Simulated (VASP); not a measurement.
**CsAu under changes of volume**

One of the cells (39.372 Å³/atom); the others are scaled copies at fixed shape and fractional positions:

```
CELL_PARAMETERS angstrom
4.28620 0.00000 0.00000
0.00000 4.28620 0.00000
0.00000 0.00000 4.28620
ATOMIC_POSITIONS crystal
Au 0.00000 0.00000 0.00000
Cs 0.50000 0.50000 0.50000
```

```yaml
Program: VASP 6.6.1
Functional: PBE
Potentials_or_basis: VASP PAW PBE potentials, release 64 (Au, Cs_sv)
Cutoff: 520 eV
k_mesh: 6 × 6 × 6
Occupations: fermi-dirac, width 0.05 eV
Spin: no spin polarisation
```

| volume (Å³/atom) | energy over the lowest point (meV/atom) | pressure (GPa) | gap on the mesh (eV) |
| --- | --- | --- | --- |
| 36.284 | 32.48 | 2.1 | 0.85 |
| 37.056 | 23.08 | 1.7 | 0.88 |
| 37.828 | 15.49 | 1.4 | 0.92 |
| 39.372 | 5.11 | 0.7 | 0.98 |
| 40.144 | ? | ? | ? |
| 40.916 | 0.00 | 0.3 | 1.04 |

**Question.** What does the run at 40.144 Å³/atom give?

**Answer.** Energy over the lowest point 1.97 meV/atom; pressure 0.5 GPa; gap on the mesh 1.01 eV.

Worked out: A Birch-Murnaghan fit of order 3 (a polynomial in V^(-2/3)) to the other rows has its minimum at 42.03 Å³/atom, just outside them, with B0 = V·E''(V) = 10.2 GPa and B' = 4.9. It gives 1.96 meV/atom at 40.144 Å³/atom, against the run's 1.97, and -dE/dV = 0.5 GPa, against 0.5. A straight line through the other rows of the gap, of slope 1.59 eV per unit of ln V, gives 1.01 eV, against the run's 1.01.

Energies are extrapolated to zero smearing.

Caveats: spin-orbit coupling is left out, which moves the levels of the heavy elements.

A mesh can miss the band edges.

Time and hardware: 6 timed runs behind this (PBE equation of state; inputs of 2 atoms) needed 10 to 13 s of wall time each (median 12 s), on one MPI rank of AMD EPYC 9R45 (Zen 5). Launch command: `mpirun -np 1 vasp_std > vasp.out`. The hosts were shared with other jobs.
